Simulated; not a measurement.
A first try at cell relaxations under several functionals of GaSb, space group I-4m2, using the program's Python interface.

`lattice_gasb.py`
```python
"""Relaxed cell of GaSb under several functionals."""

import warnings

import dft as az
import numpy as np

def edges_and_angles(cell):
    cell = np.asarray(cell)
    a, b, c = np.linalg.norm(cell, axis=1)
    cosines = cell[1] @ cell[2] / (b * c), cell[0] @ cell[2] / (a * c), cell[0] @ cell[1] / (a * b)
    return (a, b, c, *np.degrees(np.arccos(cosines)))

warnings.simplefilter("ignore", az.DeckWarning)

lattice = az.Lattice.of(
    (-2.753434, 2.753434, 1.590707),
    (2.753434, -2.753434, 1.590707),
    (2.753434, 2.753434, -1.590707),
)
sites = [
    ("Ga", (0.25, 0.75, 0.5)),
    ("Sb", (0.0, 0.0, 0.0)),
]
system = az.Crystal(lattice=lattice)
for symbol, position in sites:
    system = system.atom(symbol, position)

calculation = (
    system.calculation()
    .kpoints(8, 8, 8)
    .basis(450)
    .occupations("Fixed")
    .relax(cell=True)
)

levels = [("pbesol", "none"), ("blyp", "d3bj"), ("lda", "none")]
print("level            a       b       c    alpha   beta  gamma  V/atom  steps")
for name, dispersion in levels:
    seen = []
    run = calculation.functional(name, dispersion=dispersion).session().plan()
    result = run.execute(on_event=lambda e: seen.append(e) if e["event"] == "relax_step" else None)
    cell = result.lattice.cell_ang
    label = name if dispersion == "none" else f"{name}+{dispersion}"
    print("{:13s} {:7.4f} {:7.4f} {:7.4f} {:6.2f} {:6.2f} {:6.2f}".format(label, *edges_and_angles(cell)), f"{abs(np.linalg.det(cell)) / len(result.lattice.sites):7.3f} {len(seen):5d}")
```

```console
$ python lattice_gasb.py
level            a       b       c    alpha   beta  gamma  V/atom  steps
RunWarning: iter 1: σ=0 fill of 14 bands saw a band overlap (occupied 11.5931 eV > unoccupied 7.7655 eV) — on an unconverged iterate often a transient of an unconverged empty band; one that stands at the close is told there (band_overlap_at_count); if the run fails to converge, the spectrum is likely genuinely metallic at σ=0 — use a smearing of finite width or the tetrahedron method (which not every kind of run takes: see the entry of scf.occupations.method in the input reference), with at [...]
RunWarning: a fill by count may have filled part of one level: at k-index 45 the highest filled band, 8.783449 eV, and the lowest empty band, 8.783449 eV, stand 1.243e-14 eV apart, within the solve's uncertainty, 4.472e-6 eV. If they are one level, whatever splits it, however little, can move the result. A smearing (`scf.occupations.method` with a `width`) well over the split that the run's distortions make, where the deck can take one, can fill the level evenly. On an open shell (a free atom, [...]
RunWarning: the bands overlap at the fill by count (14 filled at each k-point of a channel): the highest filled level, 10.253041 eV at k-index 4, stands 2.5291 eV over the lowest empty one, 7.723960 eV at k-index 46, so that a fill of the lowest levels lies lower and no gap is reported. A metal, or a carrier in a host's bands, wants a smearing of finite width or the tetrahedron method (`scf.occupations.method`). A defect's level that its images broaden is meant whole, and this fill is then the [...]
pbesol         4.3737  4.3737  4.3737  96.12  96.12 141.89  24.405     7
blyp+d3bj      4.4239  4.4239  4.4239  96.14  96.14 141.81  25.293    11
lda            4.3363  4.3363  4.3363  96.11  96.11 141.91  23.771     7
```
(Warnings from the package without file and line, shortened, repeats left out.)

No error stopped it. What is wrong with the input all the same?

The fault: fixed occupations, though the bands overlap at this level of theory. The change:

```diff
--- before
+++ after
@@ -32,3 +32,3 @@
     .basis(450)
-    .occupations("Fixed")
+    .occupations("fermi_dirac", width=0.1)
     .relax(cell=True)
```

With that change:

`python lattice_gasb.py` gives:
```text
level            a       b       c    alpha   beta  gamma  V/atom  steps
pbesol         4.1326  4.1326  4.1326  98.25  98.25 135.49  22.895     5
blyp+d3bj      4.1728  4.1728  4.1728  98.38  98.38 135.13  23.692     4
lda            4.0958  4.0958  4.0958  98.27  98.27 135.42  22.311     5
```

Reading the output:
- Forces vanish by symmetry, so the ions can't move, and the end may be a saddle.
- BLYP and dispersion corrections can be off by several per cent in the lattices of metals, and by several GPa in the pressure at a fixed cell.
- The mesh is modest for a metal, so energies can be off by several to tens of meV an atom and pressures by half a GPa or more; differences at equal mesh fare better.
- Edges and angles are those of the cell as typed, here a primitive one, not of the conventional cell.
- The structure comes from a database of computed cells and needn't be a stable or known phase.
- It ran for 67 s on 1 thread of Arm Neoverse V1 (shared host), peak memory 0.48 GiB.
